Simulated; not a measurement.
Bulk crystal (TaN) after relaxation:

```
Ta N
1.0
     2.92399    0.00000    0.00000
    -1.46199    2.53225    0.00000
     0.00000    0.00000    2.87073
Ta N
1 1
Direct
  0.33333 0.66667 0.50000
  0.00000 0.00000 0.00000
```

Miller indices refer to the conventional cell of P-6m2 (No. 187), a = 2.924 Å, b = 2.924 Å, c = 2.871 Å, α = 90.00°, β = 90.00°, γ = 120.00°.

Consider the (001) slab of 7 planes, 8.6 Å thick with 15 Å of vacuum as cut; outer planes N (top) and N (bottom), all atoms relaxed.

All numbers below come from DFT PBEsol, scalar-relativistic, plane waves, PAW. Cutoff 420 eV; k points 12×12×1 on the computed 7-atom cell (Γ-centred); Gaussian smearing, width 0.10 eV; no spin polarisation. The cell repeats along c with a dipole correction in the vacuum.

The slab isn't stoichiometric (Ta3N4), so its surface energy depends on the chemical potentials; it is given with the excess atoms taken from the element's standard state, a limit at which the compound may itself be unstable, so the figure can be too low. The work function read from the bulk's Fermi level differs by 0.24 eV, so the slab's middle doesn't match the bulk reference (too thin, or relaxed to another structure or magnetic state). The slab's middle planes relax by over 3 % too, so it holds no bulk-like region.

**Question.** Give the surface energy with the excess atoms taken from the elements.

**Answer.** 2.08 J/m².

**Question.** Estimate the work function.

**Answer.** 6.43 eV.

**Question.** The top two planes lie 1.435 Å apart in the bulk. How does relaxation change this?

**Answer.** The spacing becomes 1.049 Å (-26.9 %).

Spin-orbit coupling is left out, which matters for the bands of heavy elements. Spin polarisation was left out, and a magnetic state may lie lower.

The reference crystal is a form of TaN, which isn't its usual structure.

Run times: 6 of the runs behind this took 1.2 s to 2.6 min of wall time each (median 9.4 s), on 1 to 4 threads of Arm Neoverse V2 or Intel Xeon at 2.5 GHz (Skylake/Cascade Lake), where recorded. For example: PBEsol single point (2 runs, 2 to 7 atoms), 2.7 to 15 s each on one thread; PBEsol relaxation (7 atoms), 81 s on one thread; PBEsol cell relaxation (2 atoms), 2.6 min on one thread. The times give a sense of scale, and aren't a controlled comparison. Some hosts were shared with other jobs. The program was a development build.
